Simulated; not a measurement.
**MgBr2: a single-point run**

The task is a single-point run on MgBr2. The structure is shown as the input types it.

The COD entry's cell or inner coordinates are ideal or old and differ from later refinements, so a difference from it is no clean test against experiment.

Program: an electronic-structure code. Level of theory: density functional or hybrid calculation with the settings of its input, plane waves (as first typed). These are calculated values, not measurements.

2 further runs of the same task are left out: 2 that didn't finish.

**Experimental background.**

All values here come from reference works and suit coarse checks rather than fine tests. The solid has a standard molar entropy of 117.2 J/(mol K) [5]. It melts at 984 K with an enthalpy of fusion of 39.3 kJ/mol [4].

The standard enthalpy of formation from the elements is given as −518.6 ± 4.2 kJ/mol [6]; other compilations give about −524 kJ/mol. An older value for the CdI₂-type solid is −123.7 kcal/mol [7], within about 1 kJ/mol of the first. The standard state of bromine is the liquid, so a calculation that starts from free Br₂ molecules gives a more negative result, by roughly 30 kJ/mol.

The lattice energy, taken to gaseous ions and not to neutral atoms, is 2451 kJ/mol from a Born–Fajans–Haber cycle [1].

Two other thermochemical cycles give 571 kcal/mol [2] and, at 0 K, 572 kcal/mol [3], about 60 kJ/mol lower. The first of these is an old value, and newer data give a somewhat higher one; the second, being nearly equal, is open to the same doubt.

The density of 3.72 g/cm³ [8] is also doubtful as a measure of cell volume, since the accepted lattice parameters imply about 3.9 g/cm³.

Sources

[1] a printed reference work, on lattice energies and chemical hardness of ionic crystals
[2] a printed reference work, on lattice energies of ionic metal halides
[3] a printed reference work, on lattice energies and ionic character of metal halides
[4] a printed reference work, on enthalpies of fusion of inorganic substances
[5] a printed reference work, on thermodynamic and physical properties of inorganic compounds
[6] a printed reference work, on thermodynamic data and electrode potentials of magnesium compounds
[7] a printed reference work, on structure and formation heats of inorganic solids
[8] a printed reference work, on physical properties of inorganic compounds

This is context; the session makes no direct comparison.

## (1) The starting structure

It takes space group P-3m1 (No. 164, trigonal). The conventional cell has a = 3.827 Å, b = 3.827 Å, c = 6.270 Å, α = 90.00°, β = 90.00°, γ = 120.00°. Mg (site symmetry -3m) has 6 Br at 2.67 Å as nearest neighbours. Around Br (site symmetry 3m) lie 3 Mg at 2.67 Å.

Coordinates:

```cif
data_structure
_symmetry_space_group_name_H-M 'P-3m1'
_symmetry_Int_Tables_number 164
_cell_length_a 3.8272
_cell_length_b 3.8272
_cell_length_c 6.2705
_cell_angle_alpha 90.000
_cell_angle_beta 90.000
_cell_angle_gamma 120.000
_cell_volume 79.54
loop_
_atom_site_label
_atom_site_type_symbol
_atom_site_symmetry_multiplicity
_atom_site_Wyckoff_symbol
_atom_site_fract_x
_atom_site_fract_y
_atom_site_fract_z
_atom_site_occupancy
Mg1 Mg 1 a 0.00000 0.00000 0.00000 1
Br1 Br 2 d 0.33333 0.66667 0.23920 1
```

## (2) The calculation

Input file input.yaml:

```yaml
crystal:
  lattice:
    - [3.8272282002, 0.0, 0.0]
    - [-1.9136141001, 3.3144768474, 0.0]
    - [0.0, 0.0, 6.2704687788]
  atoms:
    - { symbol: Mg, position: [0.0, 0.0, 0.0] }
    - { symbol: Br, position: [0.3333333333, 0.6666666667, 0.2391986171] }
    - { symbol: Br, position: [0.6666666667, 0.3333333333, 0.7608013829] }
kpoints:
  mp_grid: { grid: [6, 6, 4] }
hamiltonian:
  xc: pbe
scf:
  occupations: { method: fixed }
  n_extra_bands: 4
  max_iter: 60
output:
  forces: true
  stress: true
  eigenvalues: true
basis:
  ecutrho_ratio: 2
```

Launch:

```console
$ dft run input.yaml --threads 4 --pin off --max-ram 3686MiB --backend cpu --events-out ev --progress --plain --runs-dir out
```

**Question.** How will this run end, and is anything wrong with its input?

The run converged and reported no error, with warnings (cutoff below recommended). Its log warns: «basis.ecutrho_ratio = 2 (ecutrho = 840 eV) is below the records' recommended 1680 eV»

In the input, basis.ecutrho_ratio is 2. The density cutoff must be at least four times the energy cutoff of the waves.

Run again and compare: delete basis.ecutrho_ratio (the default then holds).

Timing: of two timed runs behind this (inputs of 3 atoms), the shorter took 0.56 s of wall time and the longer 0.75 s, on 4 threads (processor not recorded). For example: PBE single point, 0.56 s. The program was a development build.
